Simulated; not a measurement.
# Calculated coordination and Ba-137 quadrupole coupling for Ba₃MgNb₂O₉

Cell: an entry of the Crystallography Open Database (COD).

Space group P-3m1 (No. 164); a = 5.7754, c = 7.0876 Å, γ = 120.00°.

```
site  Wyckoff  site symmetry       x       y       z
 Ba1       2d            3m.  0.3333  0.6667  0.6681
 Ba3       1a           -3m.  0.0000  0.0000  0.0000
  Mg       1b           -3m.  0.0000  0.0000  0.5000
  Nb       2d            3m.  0.3333  0.6667  0.1792
  O7       3e          .2/m.  0.5000  0.0000  0.0000
 O10       6i            .m.  0.1706  0.3412  0.3257
```

One atom of each set is listed.

Method: Kohn–Sham DFT, PBE, plane waves and PAW, scalar-relativistic, 420 eV cutoff, Γ-centred 5×5×3 k-points, Fermi–Dirac smearing 0.02 eV.

Q(Ba-137) = 236.0 mb.

Question: Order the Ba environments from the weakest to the strongest quadrupole coupling.
A. Ba1: 12 O at 2.88–2.92 Å
B. Ba3: 12 O at 2.87–2.89 Å

Answer: A (2.60 MHz, η = 0.00), B (3.12 MHz, η = 0.00).

An axis of threefold or higher order runs through Ba1 and Ba3, so V_zz lies along it and η is zero. Like point charges on the first shell alone (each adding as 1/d³) would give the same order.

The values hang on the deposited positions: relaxing the atoms moves V_zz on Ba1 from 0.46 to 0.25, on Ba3 from -0.55 to -0.17. Without spin–orbit coupling (the program notes it for Ba) the gradients can shift by some per cent, and by up to a factor of two, as the program warns.

Of two timed runs behind this (inputs of 15 atoms), the shorter took 10 s of wall time and the longer 29 s, on one thread of Intel Xeon 6975P-C (Granite Rapids). Launch command: `dft run input.yaml --threads 1 --pin off --max-ram 2560MiB --backend cpu --events-out ev --progress --plain --runs-dir out`. The hosts were shared, and the program was a development build.
